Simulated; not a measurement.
The system is KNiF3.

```xyz
5
Lattice="4.0000 0.0000 0.0000 0.0000 4.0000 0.0000 0.0000 0.0000 4.0000" Properties=species:S:1:pos:R:3 pbc="T T T"
Ni    2.0000    2.0000    2.0000
K     0.0000    0.0000    0.0000
F     2.0000    0.0000    2.0000
F     0.0000    2.0000    2.0000
F     2.0000    2.0000    0.0000
```

- Program: an electronic-structure code
- Task: single point
- Functional: PBE
- Potentials or basis: all-electron LAPW, scalar-relativistic
- Cutoff: 425 eV (chosen from the basis error)
- Basis error allowed: 0.001 eV/atom
- k mesh: 7 × 7 × 7
- Occupations: fermi-dirac, width 0.05 eV
- Spin: collinear spin, ferromagnetic start
- Starting moments: [1.0, 0.0, 0.0, 0.0, 0.0] μB

On this cell: pressure 5.1 GPa; largest force zero by symmetry; net moment 2.00 μB per cell; site moments Ni +1.75; K -0.00; F +0.08 μB; band gap on the k mesh 0.87 eV, indirect (least direct gap 1.18 eV).

The same run follows on a disturbed copy (atoms moved at random, drawn with an rms of 0.05 Å):

```
Ni K F
1.0
     4.00000    0.00000    0.00000
     0.00000    4.00000    0.00000
     0.00000    0.00000    4.00000
Ni K F
1 1 3
Direct
  0.50338 0.49493 0.50152
  0.98747 0.00236 0.00796
  0.50656 0.98834 0.49547
  0.00020 0.49637 0.49662
  0.51431 0.50259 0.99878
```

What does the disturbed cell give?

The energy moves by +3.9 meV/atom; pressure 5.2 GPa; largest force 0.371 eV/Å; net moment 2.00 μB per cell; site moments Ni +1.74; K -0.00; F +0.08 μB; band gap on the k mesh 0.87 eV, indirect (least direct gap 1.18 eV).

Forces on the atoms (eV/Å):
```
Ni  -0.159 -0.175 -0.062
K    0.170 -0.052 -0.083
F   -0.090  0.356  0.048
F    0.218 -0.045  0.040
F   -0.139 -0.084  0.057
```

Stress tensor (GPa, compression positive):
```
 5.22 -0.02 -0.05
-0.02  5.30  0.02
-0.05  0.02  5.19
```

Caveats: an odd mesh through Γ misses points on the zone boundary, where band edges often lie; a cell with one magnetic atom can't hold antiferromagnetic order, which such compounds often take.

Timing: of two timed runs behind this (PBE single point; inputs of 5 atoms), the shorter needed 8.2 s of wall time and the longer 1.8 min, on 4 threads of Intel Xeon 6975P-C (Granite Rapids). Launch command: `dft run input.yaml --threads 4 --pin off --max-ram 14336MiB --backend cpu --events-out ev --progress --plain --runs-dir out`. The hosts were shared with other jobs. The program was a development build.
